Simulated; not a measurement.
Structures of SiTe$_{2}$: which is lowest?

Plane-wave DFT with scalar-relativistic PAW potentials, cutoff 500 eV, Γ-centred meshes chosen by cell and gap, Gaussian smearing with energies taken to zero width. Every cell was relaxed (cell and atoms) in a run of its own, within the symmetry of its start. Functional: r2SCAN.

Relaxed structures (starts from databases or built by putting these elements on another compound's sites):
A. R32, 9 atoms in the computed cell, a = 11.384 Å, c = 11.601 Å; sites (symmetry × multiplicity) Si .2 × 9, Te .2 × 9 + .2 × 9; start: built
B. I-42d, 6 atoms in the computed cell, a = 6.486 Å, c = 9.880 Å; sites (symmetry × multiplicity) Si -4.. × 4, Te .2. × 8; start: built
C. Fddd, 12 atoms in the computed cell, a = 6.648 Å, b = 15.611 Å, c = 20.768 Å; sites (symmetry × multiplicity) Si ..2 × 16, Te -1 × 16 + .2. × 16; start: built

**Question.** Rank them by energy. Could pressure change the order?

**Answer.**
| structure | group | E − E(lowest) (meV/atom) | V (Å³/atom) | gap on mesh (eV) |
| --- | --- | --- | --- | --- |
| B | I-42d | 0.0 | 34.64 | 1.41 |
| A | R32 | 218 | 48.23 | 0.27 |
| C | Fddd | 419 | 44.91 | 0.00 |

B is lowest, 218 meV/atom under A. The lowest is also the densest of these, so pressure wouldn't bring one of the others in at first order. Other structures may lie lower than all of these, and vibrations aren't counted.

Spin-orbit coupling is left out, which matters for the bands of heavy elements.

Cost: 3 timed runs behind this (r2SCAN cell relaxation; inputs of 6 to 12 atoms) took 2.6 to 11 min of wall time each, on 2 threads of various AMD EPYC and Intel Xeon processors. Launch command: `dft run input.yaml --threads 2 --pin off --max-ram 5120MiB --backend cpu --events-out ev --progress --plain --runs-dir out`. The hosts were shared, and the program was a development build.
